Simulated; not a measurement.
Relaxed (101) slab cut from ZrO$_{2}$ (space group P4_2/nmc (No. 137)); the slab's formula is ZrO2, its outer planes O (top) and O (bottom):

```xyz
24
Lattice="3.6015 0.0000 0.0000 0.0000 6.3485 0.0000 0.0000 0.0000 25.6962" Properties=species:S:1:pos:R:3 pbc="T T T"
O     1.8007    3.2123    7.5869
O     0.0000    6.0229    7.7866
Zr    0.0000    2.0312    8.5347
Zr    1.8007    5.0907    8.3971
O     1.8007    1.1308    9.0806
O     0.0000    3.8957    9.3532
O     1.8007    5.3213   10.4920
O     0.0000    1.7501   10.7433
Zr    0.0000    4.0975   11.4151
Zr    1.8007    0.8566   11.3312
O     1.8007    3.1973   11.9731
O     0.0000    5.9846   12.2535
O     1.8007    1.0564   13.4428
O     0.0000    3.8438   13.7231
Zr    0.0000    6.1845   14.3650
Zr    1.8007    2.9436   14.2811
O     1.8007    5.2910   14.9530
O     0.0000    1.7198   15.2043
O     1.8007    3.1454   16.3430
O     0.0000    5.9103   16.6156
Zr    0.0000    1.9504   17.2991
Zr    1.8007    5.0099   17.1615
O     1.8007    1.0182   17.9097
O     0.0000    3.8288   18.1094
```

Theory: DFT r2SCAN, scalar-relativistic, plane waves, PAW. Plane waves to 500 eV, a k mesh through Γ of 7×4×1 on the computed 24-atom cell and Gaussian smearing (0.05 eV); no spin polarisation. The cell repeats along c with a dipole correction in the vacuum.

The potential is the smooth part; its values at the atoms depend on the PAW datasets.

Q: How does the plane-averaged electrostatic potential energy of an electron run along c, counted from the top of the valence band?

A:
```tsv
z (Å)	V (eV)
2.68	7.07
2.94	7.07
3.21	7.07
3.48	7.07
3.75	7.07
4.02	7.07
4.28	7.07
4.55	7.07
4.82	7.06
5.09	7.06
5.35	7.05
5.62	7.04
5.89	7.00
6.16	6.92
6.42	6.71
6.69	6.22
6.96	4.91
7.23	1.55
7.49	-2.87
7.76	-7.18
8.03	-10.59
8.30	-11.96
8.57	-12.33
8.83	-11.45
9.10	-8.38
9.37	-4.04
9.64	0.11
9.90	2.21
10.17	0.43
10.44	-3.69
10.71	-8.12
10.97	-11.54
11.24	-12.76
11.51	-12.87
11.78	-11.62
12.05	-8.06
12.31	-3.53
12.58	0.62
12.85	2.49
13.12	0.62
13.38	-3.53
13.65	-8.06
13.92	-11.62
14.19	-12.87
14.45	-12.76
14.72	-11.54
14.99	-8.12
15.26	-3.69
15.52	0.43
15.79	2.21
16.06	0.11
16.33	-4.04
16.60	-8.38
16.86	-11.45
17.13	-12.33
17.40	-11.96
17.67	-10.59
17.93	-7.18
18.20	-2.87
18.47	1.55
18.74	4.91
19.00	6.22
19.27	6.71
19.54	6.92
19.81	7.00
20.08	7.04
20.34	7.05
20.61	7.06
20.88	7.06
21.15	7.07
21.41	7.07
21.68	7.07
21.95	7.07
22.22	7.07
22.48	7.07
22.75	7.07
23.02	7.07
```

The vacuum level lies 7.07 eV above the top of the valence band.

The reference crystal is a form of ZrO2, which isn't its usual structure.

Cost: 1 run of about 14 core-minutes, on Intel Xeon 6975P-C (Granite Rapids) (shared hosts).